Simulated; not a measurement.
# CrB4 (Immm): further runs, part 2 of 3

The steps go on from the part before.

## Step 3: Density of states, r2SCAN+U, collinear spin, ferromagnetic start

The input, input.yaml:

```yaml
crystal:
  lattice:
    - [-1.43585, 2.3741, 2.7428]
    - [1.43585, -2.3741, 2.7428]
    - [1.43585, 2.3741, -2.7428]
  atoms:
    - { symbol: Cr, position: [0.0, 0.0, 0.0], spin: 3.0 }
    - { symbol: B, position: [0.5374, 0.3441, 0.1933] }
    - { symbol: B, position: [0.4626, 0.6559, 0.8067] }
    - { symbol: B, position: [0.8492, 0.6559, 0.1933] }
    - { symbol: B, position: [0.1508, 0.3441, 0.8067] }
hamiltonian:
  xc: r2scan
  pseudopotentials: { kind: paw }
  hubbard: { sites: [{ species: Cr, l: d, u_eff: 4.0 }] }
magnetization:
  spin_polarized: true
kpoints:
  mp_grid: { grid: [8, 8, 8] }
scf:
  occupations: { method: fermi_dirac, width: 0.05 }
  n_extra_bands: 12
output:
  forces: true
  stress: true
  eigenvalues: true
  dos: { projected: false, de: 0.05, nscf_kmesh: { grid: [12, 12, 12] } }
```

Potentials or basis: built-in PAW.

Launch:

```bash
$ dft run input.yaml --threads 2 --pin off --max-ram 5632MiB --backend cpu --events-out ev --progress --plain --runs-dir out
```

It took 34 s on 2 threads of Arm Neoverse V2, shared host; peak memory 0.74 GiB.

The run converged. Its results:

```yaml
Free_energy: -4005.6930 eV
Pressure: 12.2 GPa
Largest_force: 0.785 eV/Å
Band_gap_on_the_k_mesh: none (metal or under the smearing width)
Net_moment: 1.65 μB per cell
Absolute_moment: 2.80 μB per cell
Site_moments: Cr +1.87; B -0.08 μB
Density_of_states_at_the_Fermi_level: 0.77 states/eV per cell
```

Forces on the atoms (eV/Å):
```
Cr   0.000  0.000  0.000
B    0.000  0.031 -0.785
B    0.000 -0.031  0.785
B    0.000  0.031  0.785
B    0.000 -0.031 -0.785
```

Stress tensor (GPa, compression positive):
```
24.80  0.00  0.00
 0.00 10.63  0.00
 0.00  0.00  1.20
```

Levels at points of the mesh, in eV from the Fermi level:
Spin up:
```tsv
k point	band 10	band 11	band 12	band 13	band 14	band 15	band 16	band 17	band 18	band 19
(0.00, 0.00, 0.00)	-5.65	-4.47	-3.76	-3.64	2.10	2.87	3.83	3.91	3.94	4.65
(0.00, 0.00, -0.50)	-5.71	-5.25	-3.77	-2.93	-1.51	0.80	1.36	4.05	4.31	6.06
(0.00, -0.50, 0.00)	-5.82	-5.07	-4.66	-4.32	-1.90	1.48	2.09	2.57	5.87	6.62
(0.00, -0.50, -0.50)	-4.49	-4.29	-3.37	-2.45	-0.13	1.06	2.72	3.26	6.37	7.27
(-0.50, -0.50, -0.50)	-3.05	-2.98	-2.80	-2.05	-2.00	-0.26	2.91	3.10	7.84	9.72
```
Spin down:
| k point | band 10 | band 11 | band 12 | band 13 | band 14 | band 15 |
| --- | --- | --- | --- | --- | --- | --- |
| (0.00, 0.00, 0.00) | -4.52 | -2.46 | -1.96 | 2.05 | 3.69 | 4.00 |
| (0.00, 0.00, -0.50) | -5.32 | -4.70 | -0.72 | 0.23 | 0.79 | 4.18 |
| (0.00, -0.50, 0.00) | -4.75 | -4.42 | -4.28 | -0.64 | 3.47 | 4.00 |
| (0.00, -0.50, -0.50) | -3.45 | -3.02 | -0.39 | 0.15 | 1.55 | 4.06 |
| (-0.50, -0.50, -0.50) | -1.25 | -0.59 | -0.56 | 0.33 | 2.23 | 2.49 |

States per cell in windows of 0.5 eV (zero at the Fermi level; states under -8 eV left out):
```
from (eV)    up  down
     -8.0  0.29  0.22
     -7.5  0.35  0.28
     -7.0  0.38  0.27
     -6.5  0.46  0.36
     -6.0  0.57  0.35
     -5.5  0.57  0.41
     -5.0  0.78  0.54
     -4.5  0.83  0.67
     -4.0  0.73  0.49
     -3.5  0.68  0.46
     -3.0  0.41  0.36
     -2.5  0.17  0.28
     -2.0  0.31  0.21
     -1.5  0.20  0.16
     -1.0  0.14  0.12
     -0.5  0.11  0.23
      0.0  0.11  0.30
      0.5  0.30  0.35
      1.0  0.59  0.21
      1.5  0.54  0.29
      2.0  0.69  0.39
      2.5  0.65  0.45
      3.0  0.26  0.62
      3.5  0.05  0.69
      4.0  0.02  0.85
      4.5  0.12  0.64
      5.0  0.20  0.09
      5.5  0.25  0.20
      6.0  0.40  0.39
      6.5  0.35  0.40
      7.0  0.35  0.46
      7.5  0.42  0.42
```

Eigenvalues of the final occupation matrices:
| site | spin | trace | eigenvalues |
| --- | --- | --- | --- |
| site 1 | 1 | 3.63 | 0.55 0.56 0.71 0.84 0.97 |
| site 1 | 2 | 1.38 | 0.08 0.26 0.31 0.32 0.40 |

Caveat: the magnetic or orbital state may not be the lowest; a cell with one magnetic atom can't hold antiferromagnetic order, which such compounds often take; the PAW data sets come from PBE, with cores solved anew for the run's functional, which leaves a small shift of forces and pressure; the U is typed as a test and isn't derived for this compound.

## Step 4: Density of states, r2SCAN+U, collinear spin, ferromagnetic start

Edit input.yaml of step 3 so:

```diff
@@ -14,3 +14,3 @@
   pseudopotentials: { kind: paw }
-  hubbard: { sites: [{ species: Cr, l: d, u_eff: 4.0 }] }
+  hubbard: { sites: [{ species: Cr, l: d, u_eff: 5.0 }] }
 magnetization:
@@ -27 +27,5 @@
   dos: { projected: false, de: 0.05, nscf_kmesh: { grid: [12, 12, 12] } }
+  write_density: true
+  write_potential: true
+  elf: true
+  volumetric_format: npy
```

Potentials or basis: built-in PAW.

Launch:

```bash
$ dft run input.yaml --threads 2 --pin off --max-ram 5632MiB --backend cpu --events-out ev --progress --plain --runs-dir out
```

Standard output:

```text
Warning: RAYON_NUM_THREADS=2 ignored (pool sized by the plan → 2); use --threads N
Cr: projections on atomic orbitals take those of the free atom [Ne] 3s2 3p6 3d5 4s1, of charge +0.00 (hamiltonian.pseudopotentials.projection_atoms); the dataset's partial waves leave at most 7.0e-7 of an orbital's norm unspanned inside its sphere
B: projections on atomic orbitals take those of the free atom [He] 2s2 2p1, of charge +0.00 (hamiltonian.pseudopotentials.projection_atoms); the dataset's partial waves leave at most 3.0e-9 of an orbital's norm unspanned inside its sphere
scf.n_extra_bands = 12 over 13 filled bands (N_el = 26.0): the run solves 25 bands
Engine: dft, aarch64-unknown-linux-gnu
Pseudopotentials: kind: paw
Pseudopotential: Cr, paw, valence charge 14, recommended cutoff 500 eV (meta_gga), Cr.paw
Pseudopotential: B, paw, valence charge 3, recommended cutoff 500 eV (meta_gga), B.paw
[... 98 lines left out ...]
  max |Σ_I F_I| component: 1.11e-16 eV/Å
--- Stress (GPa, compression-positive) ---
       28.747790       0.000000       0.000000
        0.000000      14.855803      -0.000000
        0.000000      -0.000000       3.799899
  P = ⅓ Tr σ = 15.8012 GPa (158.012 kbar)
--- Band table (eV; the first three rows and the last of 190) ---
  k-point 0 ↑: bands = ["-62.0607", "-32.2875", "-32.2560", "-32.2207", "-1.6616", "5.0349", "6.9649", "7.3842", "8.0744", "8.5943", "9.2091", "10.1936", "10.3076", "16.1023", "16.9228", "17.8454", "18.0187", "18.1334", "18.8546", "20.5311", "21.7041", "24.6612", "25.4562", "27.4622", "29.6632"]
  k-point 1 ↑: bands = ["-62.0574", "-32.2850", "-32.2823", "-32.2189", "-1.3232", "5.0173", "6.5460", "7.4372", "8.4340", "8.5499", "9.2886", "9.8929", "10.4151", "15.5819", "16.1779", "16.5979", "17.1053", "18.7384", "19.5613", "20.7500", "23.4438", "24.8003", "25.8256", "28.1202", "29.0247"]
  k-point 2 ↑: bands = ["-62.0509", "-32.3448", "-32.2787", "-32.2147", "-0.3548", "5.0373", "5.7683", "7.7838", "8.0371", "8.7580", "9.4735", "9.7568", "9.9483", "14.4193", "14.5654", "15.9834", "17.0088", "18.9689", "20.4180", "20.9626", "24.6893", "26.1385", "26.6495", "28.3674", "28.7027"]
  k-point 94 ↓: bands = ["-58.8929", "-29.3376", "-29.3159", "-28.6359", "2.0421", "2.1315", "3.4307", "5.3241", "11.1349", "13.2610", "13.5695", "13.9646", "14.9218", "16.6303", "16.6936", "17.1973", "17.7138", "23.0580", "23.4557", "24.4439", "24.5693", "25.2355", "26.5683", "27.3087", "27.9124"]
Occupation matrices written to <dir>
```

dos.tsv:

```text
# E-E_F[eV]	g_bin_mean(E)[states/eV]	N(E)	g_bin_mean_up(E)	g_bin_mean_dn(E)	N_up(E)	N_dn(E)
# format = dft-dos/2
# fermi_ev = 14.420974
# fermi_mp_grid = 12 12 12
# fermi_mp_shift = 0 0 0
# nscf_kmesh_grid = 12 12 12
# nscf_kmesh_shift = 0 0 0
# tetrahedron_fermi_ev = 14.437872
# g_bin_mean(E): the states in a bin one row spacing wide, centred on E, divided by that spacing. States that the method places at a single energy (under output.dos.method: tetrahedron, those of a tetrahedron whose four corners have one energy) are counted whole in the row whose bin holds that energy (on the edge of two bins, in the lower row). The sum of g_bin_mean over a run of rows, times the row spacing, is the number of states from half a spacing under the first of them to half a spacing over the last (a plain sum, not the trapezoid rule).
-76.982507	0.000000e0	0.000000e0	0.000000e0	0.000000e0	0.000000e0	0.000000e0
-76.932507	0.000000e0	0.000000e0	0.000000e0	0.000000e0	0.000000e0	0.000000e0
-76.882507	0.000000e0	0.000000e0	0.000000e0	0.000000e0	0.000000e0	0.000000e0
-76.832507	0.000000e0	0.000000e0	0.000000e0	0.000000e0	0.000000e0	0.000000e0
-76.782507	0.000000e0	0.000000e0	0.000000e0	0.000000e0	0.000000e0	0.000000e0
-76.732507	0.000000e0	0.000000e0	0.000000e0	0.000000e0	0.000000e0	0.000000e0
[... 1895 lines left out ...]
18.067493	0.000000e0	5.000000e1	0.000000e0	0.000000e0	2.500000e1	2.500000e1
18.117493	0.000000e0	5.000000e1	0.000000e0	0.000000e0	2.500000e1	2.500000e1
```

rho_z.tsv:

```text
# z_ang	rho[e/angstrom^3]	rho_spin[e/angstrom^3]
# format = dft-planar-average/11
# lattice	-1.435850000	2.374100000	2.742800000
# lattice	1.435850000	-2.374100000	2.742800000
# lattice	1.435850000	2.374100000	-2.742800000
# sites	5
# site	24	0.000000000	0.000000000	0.000000000
# site	5	0.000000000	0.917827060	1.887594960
# site	5	1.435850000	1.456272940	0.855205040
# site	5	0.000000000	0.917827060	3.598005040
# site	5	1.435850000	1.456272940	-0.855205040
0.000000	1.415879e0	1.323489e-1
0.130047	1.382029e0	1.297345e-1
0.260094	1.286796e0	1.220782e-1
0.390141	1.147141e0	1.099139e-1
0.520187	9.857414e-1	9.411239e-2
0.650234	8.251592e-1	7.592561e-2
0.780281	6.829120e-1	5.697585e-2
0.910328	5.687914e-1	3.910147e-2
1.040375	4.849306e-1	2.401549e-2
1.170422	4.277291e-1	1.275551e-2
1.300469	3.903563e-1	5.232311e-3
1.430515	3.654736e-1	4.515153e-4
1.560562	3.478115e-1	-2.633838e-3
1.690609	3.352149e-1	-4.548560e-3
1.820656	3.275294e-1	-5.510522e-3
1.950703	3.249563e-1	-5.779251e-3
2.080750	3.275294e-1	-5.510522e-3
2.210797	3.352149e-1	-4.548560e-3
2.340844	3.478115e-1	-2.633838e-3
2.470890	3.654736e-1	4.515153e-4
2.600937	3.903563e-1	5.232311e-3
2.730984	4.277291e-1	1.275551e-2
2.861031	4.849306e-1	2.401549e-2
2.991078	5.687914e-1	3.910147e-2
3.121125	6.829120e-1	5.697585e-2
3.251172	8.251592e-1	7.592561e-2
3.381218	9.857414e-1	9.411239e-2
3.511265	1.147141e0	1.099139e-1
3.641312	1.286796e0	1.220782e-1
3.771359	1.382029e0	1.297345e-1
```

Run time: 47 s. Hardware: 2 threads of Arm Neoverse V2, shared host; peak memory 0.74 GiB.

Results:

```
Free energy                          : -4004.8182 eV
Pressure                             : 15.8 GPa
Largest force                        : 0.893 eV/Å
Band gap on the k mesh               : none (metal or under the smearing width)
Net moment                           : 1.80 μB per cell
Absolute moment                      : 3.20 μB per cell
Site moments                         : Cr +2.10; B -0.10 μB
Density of states at the Fermi level : 0.97 states/eV per cell
```

Forces in eV/Å, atoms in the order of the input:
```
Cr   0.000  0.000  0.000
B    0.000 -0.084 -0.889
B    0.000  0.084  0.889
B    0.000 -0.084  0.889
B    0.000  0.084 -0.889
```

Levels at points of the mesh, in eV from the Fermi level:
Spin up:
```tsv
k point	band 12	band 13	band 14	band 15	band 16	band 17
(0.00, 0.00, 0.00)	-4.24	-4.12	1.67	2.49	3.42	3.59
(0.00, 0.00, -0.50)	-4.44	-3.52	-2.19	0.64	0.86	3.63
(0.00, -0.50, 0.00)	-5.45	-4.54	-2.62	1.03	1.63	2.22
(0.00, -0.50, -0.50)	-3.57	-3.18	-0.33	0.58	2.32	2.96
(-0.50, -0.50, -0.50)	-3.00	-2.74	-2.60	-0.45	2.73	2.94
```
Spin down:
```csv
k point,band 9,band 10,band 11,band 12,band 13,band 14,band 15,band 16
"(0.00, 0.00, 0.00)",-5.54,-4.65,-2.52,-1.98,2.36,3.43,4.08,4.32
"(0.00, 0.00, -0.50)",-6.75,-5.58,-4.83,-0.52,-0.06,0.94,4.16,4.43
"(0.00, -0.50, 0.00)",-6.26,-4.87,-4.69,-4.39,-0.45,3.46,4.12,4.31
"(0.00, -0.50, -0.50)",-3.95,-3.54,-3.11,-0.66,0.26,1.91,4.06,4.26
"(-0.50, -0.50, -0.50)",-3.30,-1.17,-0.86,-0.47,0.49,2.20,2.26,2.77
```

States per cell in windows of 1 eV (zero at the Fermi level; states under -8 eV left out):
| from (eV) | up | down |
| --- | --- | --- |
| -8.0 | 0.74 | 0.54 |
| -7.0 | 1.06 | 0.68 |
| -6.0 | 1.34 | 0.78 |
| -5.0 | 1.55 | 1.21 |
| -4.0 | 1.19 | 0.86 |
| -3.0 | 0.44 | 0.58 |
| -2.0 | 0.29 | 0.35 |
| -1.0 | 0.20 | 0.25 |
| 0.0 | 0.79 | 0.64 |
| 1.0 | 1.18 | 0.53 |
| 2.0 | 1.05 | 0.86 |
| 3.0 | 0.09 | 1.18 |
| 4.0 | 0.24 | 1.47 |
| 5.0 | 0.56 | 0.53 |
| 6.0 | 0.71 | 0.88 |
| 7.0 | 0.81 | 0.88 |

Eigenvalues of the final occupation matrices:
```tsv
site	spin	trace	eigenvalues
site 1	1	3.75	0.57 0.59 0.74 0.87 0.98
site 1	2	1.22	0.07 0.20 0.28 0.30 0.37
```

Caveat: the magnetic or orbital state may not be the lowest; a cell with one magnetic atom can't hold antiferromagnetic order, which such compounds often take; the PAW data sets come from PBE, with cores solved anew for the run's functional, which leaves a small shift of forces and pressure; the U is typed as a test and isn't derived for this compound.

(Continued in part 3 of 3.)
